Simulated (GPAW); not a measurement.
# TaRu (P4/mmm) in GPAW: further runs

One crystal, TaRu, is run at these levels: PBEsol, LDA, r2SCAN; tasks: band structure, equation of state.

Program: GPAW 26.7.0. These are calculated values, not measurements. Logs are shortened: lines on timing, memory, paths and dates and some standing lists are left out, and cuts for length are marked. The log counts tension as positive stress, the text compression.

## 1. Starting point

It takes space group P4/mmm (No. 123, tetragonal). Conventional cell: a = 3.053 Å, b = 3.053 Å, c = 3.389 Å, α = 90.00°, β = 90.00°, γ = 90.00°. Ta (site symmetry 4/mmm) is surrounded by 8 Ru at 2.74 Å and 4 Ta at 3.05 Å. Ru (site symmetry 4/mmm) is surrounded by 8 Ta at 2.74 Å and 4 Ru at 3.05 Å.

## 2. Band structure, PBEsol

run.py reads:

```python
from ase import Atoms
from ase.dft.bandgap import bandgap
from ase.io import write
from ase.units import GPa
from gpaw import GPAW, PW, setup_paths

setup_paths.insert(0, '.')

atoms = Atoms(['Ta', 'Ru'],
              cell=[[3.053, 0.0, 0.0],
                    [0.0, 3.053, 0.0],
                    [0.0, 0.0, 3.389]],
              scaled_positions=[[0.5, 0.5, 0.5],
                                [0.0, 0.0, 0.0]],
              pbc=True)

calc = GPAW(mode=PW(600),
            xc='PBEsol',
            kpts={'size': (7, 7, 6), 'gamma': True},
            occupations={'name': 'fermi-dirac', 'width': 0.05},
            nbands=28,
            convergence={'density': 1e-05, 'energy': 1e-05},
            maxiter=150,
            txt='gpaw.txt')
atoms.calc = calc
energy = atoms.get_potential_energy()
forces = atoms.get_forces()
stress = atoms.get_stress()
calc.write('gs.gpw')
write('result.traj', atoms)
print(f'Energy: {energy:.6f} eV')
print('Forces (eV/A):')
print(forces.round(4))
print('Stress (GPa):', (stress / GPa).round(3))
print('Fermi level:', round(calc.get_fermi_level(), 4), 'eV')
print(f'Gap: {bandgap(calc)[0]:.4f} eV, direct: {bandgap(calc, direct=True)[0]:.4f} eV')

path = atoms.cell.bandpath('GXMGZRAZ,XR,MA', npoints=80, eps=1e-4)
bs_calc = calc.fixed_density(kpts=path, symmetry='off', nbands=40,
                             convergence={'bands': 'CBM+6.0', 'eigenstates': 1e-6}, txt='bands.txt')
bs = bs_calc.band_structure()
bs.write('bs.json')
print(f'Gap on the path: {bandgap(bs_calc)[0]:.4f} eV')
```

Potentials or basis: PAW data sets generated in the run's folder for this functional, pw.

The run is started by

```console
gpaw-setup -f PBEsol Ru Ta
OMP_NUM_THREADS=1 python run.py
```

gpaw.txt:

```text
__  _  _
 | _ |_)|_||  |
 |__||  | ||/\| - 26.7.0

Input parameters:
  mode=PW(ecut=600.0),
  convergence={'density': 1e-05, 'energy': 1e-05},
  kpts=MonkhorstPack(size=(7, 7, 6), gamma=True),
  maxiter=150,
  nbands=28,
  occupations=Occupations(name='fermi-dirac', width=0.05),
  xc=XC(name='PBEsol')

Diagonalizing LCAO Hamiltonian
Converting LCAO to pw mode
   .-------.
  /|       |
 * |       |
 | |  Ta   |
 | .-------.
 |/       /
 Ru------*

Atoms  # Å, Bohr magnetons
|   | symbol |        x |        y |        z |    initial magnetic moments |
|---|--------|----------|----------|----------|-----------------------------|
| 0 |     Ta | 1.526500 | 1.526500 | 1.694500 | ( 0.0000,  0.0000,  0.0000) |
| 1 |     Ru | 0.000000 | 0.000000 | 0.000000 | ( 0.0000,  0.0000,  0.0000) |

Unit cell  # Å
| periodic |        x |        y |        z |  lengths |    angles |
|----------|----------|----------|----------|----------|-----------|
|      yes | 3.053000 | 0.000000 | 0.000000 | 3.053000 | 90.000000 |
|      yes | 0.000000 | 3.053000 | 0.000000 | 3.053000 | 90.000000 |
|      yes | 0.000000 | 0.000000 | 3.389000 | 3.389000 | 90.000000 |

Number of symmetries: 16
Symmetry operations  # r_c * U_cc + t_c -> r_c
|    | kind |            matrix            |
|----|------|------------------------------|
|  0 |  E   |  1, 0, 0,  0, 1, 0,  0, 0, 1 |
|  1 |  σ   |  1, 0, 0,  0, 1, 0,  0, 0,-1 |
|  2 |  σ   |  1, 0, 0,  0,-1, 0,  0, 0, 1 |
|  3 |  C2  |  1, 0, 0,  0,-1, 0,  0, 0,-1 |
|  4 |  σ   |  0, 1, 0,  1, 0, 0,  0, 0, 1 |
|  5 |  C2  |  0, 1, 0,  1, 0, 0,  0, 0,-1 |
|  6 |  C4  |  0, 1, 0, -1, 0, 0,  0, 0, 1 |
|  7 |  S4  |  0, 1, 0, -1, 0, 0,  0, 0,-1 |
|  8 |  C4  |  0,-1, 0,  1, 0, 0,  0, 0, 1 |
|  9 |  S4  |  0,-1, 0,  1, 0, 0,  0, 0,-1 |
| 10 |  σ   |  0,-1, 0, -1, 0, 0,  0, 0, 1 |
| 11 |  C2  |  0,-1, 0, -1, 0, 0,  0, 0,-1 |
| 12 |  σ   | -1, 0, 0,  0, 1, 0,  0, 0, 1 |
| 13 |  C2  | -1, 0, 0,  0, 1, 0,  0, 0,-1 |
| 14 |  C2  | -1, 0, 0,  0,-1, 0,  0, 0, 1 |
| 15 |  i   | -1, 0, 0,  0,-1, 0,  0, 0,-1 |

BZ-sampling:
  Number of BZ points: 294
  Number of IBZ points: 40

  Monkhorst-Pack size: [7, 7, 6]
  Monkhorst-Pack shift: [0.0, 0.0, 0.08333333333333333]

K-points  # in reciprocal-cell coordinates
|     |                                coordinates |     weight |
|-----|--------------------------------------------|------------|
|   0 | (  0.00000000,   0.00000000,   0.00000000) | 0.00340136 |
|   1 | (  0.00000000,   0.00000000,   0.16666667) | 0.00680272 |
|   2 | (  0.00000000,   0.00000000,   0.33333333) | 0.00680272 |
|   3 | (  0.00000000,   0.00000000,   0.50000000) | 0.00340136 |
|   4 | (  0.14285714,   0.00000000,   0.00000000) | 0.01360544 |
|   5 | (  0.14285714,   0.00000000,   0.16666667) | 0.02721088 |
|   6 | (  0.14285714,   0.00000000,   0.33333333) | 0.02721088 |
|   7 | (  0.14285714,   0.00000000,   0.50000000) | 0.01360544 |
|   8 | (  0.14285714,   0.14285714,   0.00000000) | 0.01360544 |
|   9 | (  0.14285714,   0.14285714,   0.16666667) | 0.02721088 |
| ... |                                            |            |
|  39 | (  0.42857143,   0.42857143,   0.50000000) | 0.01360544 |

Plane wave coefficients: 1071
Cutoff: 600.0 eV

Spin-components: 1 (collinear spins)
Bands:           28
Projectors:      12
Spin-degeneracy: 2
Datatype:        complex128

Parallelization:
  kpt:    1
  domain: 1
  band:   1

Density:
  Valence electrons: 29.0
  Components: 1
  Grid points: [18 18 20]
  Charge: 0.0  # |e|

Potential:
  Grid points: [18 18 20]

species:
  Ta:
    name:    Tantalum
    Z:       73.0
    valence: 13
    core:    60
    charge:  0.0  # [|e|]
    compensation charges:
      type: gauss
      rc: 0.42  # [Å]
      lmax: 2
    cutoffs:
      filter: 2.36  # [Å]
      core: 3.45  # [Å]
    projectors
    | kind |    occ | energy [eV] | rcut [Å] |
    |------|--------|-------------|----------|
    |   5s |  2.000 |     -72.818 |    1.365 |
    |   6s |  2.000 |      -5.457 |    1.365 |
    |   5p |  6.000 |     -39.444 |    1.349 |
    |   6p |  0.000 |      -1.369 |    1.349 |
    |   5d |  3.000 |      -3.632 |    1.307 |
    |    d |        |      23.579 |    1.307 |

    Using partial waves for Ta as LCAO basis

  Ru:
    name:    Ruthenium
    Z:       44.0
    valence: 16
    core:    28
    charge:  0.0  # [|e|]
    compensation charges:
      type: gauss
      rc: 0.39  # [Å]
      lmax: 2
    cutoffs:
      filter: 2.16  # [Å]
      core: 1.30  # [Å]
    projectors
    | kind |    occ | energy [eV] | rcut [Å] |
    |------|--------|-------------|----------|
    |   4s |  2.000 |     -76.260 |    1.281 |
    |   5s |  1.000 |      -4.265 |    1.281 |
    |   4p |  6.000 |     -46.387 |    1.286 |
    |   5p |  0.000 |      -0.866 |    1.286 |
    |   4d |  7.000 |      -5.218 |    1.254 |
    |    d |        |      21.994 |    1.254 |

    Using partial waves for Ru as LCAO basis

Reference energy: -547228.179055  # eV

eigensolver:
  PPCG
  Converge bands: occupied
  niter=2

density mixing:
  MSR1-Mixer
  Pratt-step length: 0.05
  Maximum mixing coefficient: 0.75
  Old densities: 10
  SVD Regularization: 0.005
  Good broyden scale: 1.0
  Trust region scale: 1.0
  Backstep threshold: 4.0
  History deletion threshold: 6.0
  Fourier metric: weight=20.0, sigma=0.015

occupation numbers:
  Fermi-Dirac:
    width: 0.0500  # eV

poisson solver:
  ecut: 4800.0  # eV

xc functional:
  name: PBEsol with 2 nearest neighbor stencil

convergence criteria:
- Maximum integral of absolute [dens]ity change: 1e-05 electrons / valence electron
- Maximum [total energy] change in last 3 cyles: 1e-05 eV / valence electron
- Maximum integral of absolute [eigenst]ate change: 4e-08 eV^2 / valence electron
maximum number of iterations: 150

SCF iterations
|iter     | |      energy | eigst |  dens |
|---------|-|-------------|-------|-------|
|iter:   1| |  -22.872097 | +0.12 |       |
|iter:   2| |  -22.426513 | -2.66 | -1.08 |
|iter:   3| |  -21.736957 | -2.13 | -1.16 |
|iter:   4| |  -21.575943 | -2.35 | -1.46 |
|iter:   5| |  -21.576211 | -4.10 | -2.11 |
|iter:   6| |  -21.576945 | -4.38 | -2.40 |
|iter:   7| |  -21.576958 | -6.77 | -3.69 |
|iter:   8| |  -21.576962c| -7.76c| -4.11 |
|iter:   9| |  -21.576962c| -7.70c| -4.71 |
|iter:  10| |  -21.576962c| -8.73c| -5.66c|

Converged in 10 steps
Energy contributions relative to reference atoms: (reference = -547228.179055)

Energy contributions:
  Kinetic:           0.365384
  Coulomb:          -5.515688
  Zero:             -0.402239
  External:          0.000000
  Xc:              -16.017538
  Entropy:          -0.013761
  Spinorbit:         0.000000
  ----------------------------
  Free energy:     -21.583843
  Extrapolated:    -21.576962

dipole moment: (-10.690463, -10.690463, -11.867010)  # |e|*Ang

Fermi level: 13.113
Eigenvalues  # (at kpt = [0.000, 0.000, 0.000])
| band index |      eig [eV] | occ [0-2] |
|------------|---------------|-----------|
|          0 |       -59.795 |     2.000 |
|        ... |               |           |
|          6 |       -21.640 |     2.000 |
|          7 |       -21.640 |     2.000 |
|          8 |         4.417 |     2.000 |
|          9 |         7.219 |     2.000 |
|         10 |         7.456 |     2.000 |
|         11 |        10.716 |     2.000 |
[... 8 lines left out ...]
|         20 |        22.416 |     0.000 |
|         21 |        22.416 |     0.000 |
|        ... |               |           |
|         27 |        34.154 |     0.000 |

No gap
No difference between direct/indirect transitions

Forces  # eV/Ang
|        x |       y |       z |
|----------|---------|---------|
| -0.00000 | 0.00000 | 0.00000 |  # Ta   0
|  0.00000 | 0.00000 | 0.00000 |  # Ru   1

Stress tensor  # eV/Ang^3
|        x |        y |        z |
|----------|----------|----------|
| 0.031629 | 0.000000 | 0.000000 |
| 0.000000 | 0.031629 | 0.000000 |
| 0.000000 | 0.000000 | 0.043167 |

# Writing to gs.gpw (mode='')
```

Wall time 41 s (1 thread of Arm Neoverse V2, shared host); peak memory 0.25 GiB.

Results:

| Property | Result |
| --- | --- |
| Free energy | -21.5838 eV |
| Pressure | -5.7 GPa |
| Band gap along the path | none (metal or under the smearing width) |

Levels at the corners of the path, in eV from the Fermi level:
```tsv
point	band 13	band 14	band 15	band 16	band 17	band 18
Γ	-2.40	-1.53	0.38	1.70	4.25	4.37
X	-2.10	-2.01	-1.25	-0.71	0.41	1.60
M	0.20	1.04	1.31	1.31	2.91	4.60
Γ	-2.40	-1.53	0.38	1.70	4.25	4.37
Z	-1.86	-1.86	-0.86	-0.04	0.76	0.76
R	-0.93	0.49	0.51	0.56	1.02	4.18
A	-2.59	-2.59	-0.45	0.23	3.69	5.08
Z	-1.86	-1.86	-0.86	-0.04	0.76	0.76
X	-2.10	-2.01	-1.25	-0.71	0.41	1.60
R	-0.93	0.49	0.51	0.56	1.02	4.18
M	0.20	1.04	1.31	1.31	2.91	4.60
A	-2.59	-2.59	-0.45	0.23	3.69	5.08
```

Caveat: spin-orbit coupling is left out, which moves the levels of the heavy elements.

(Part 1 of 2 ends here.)
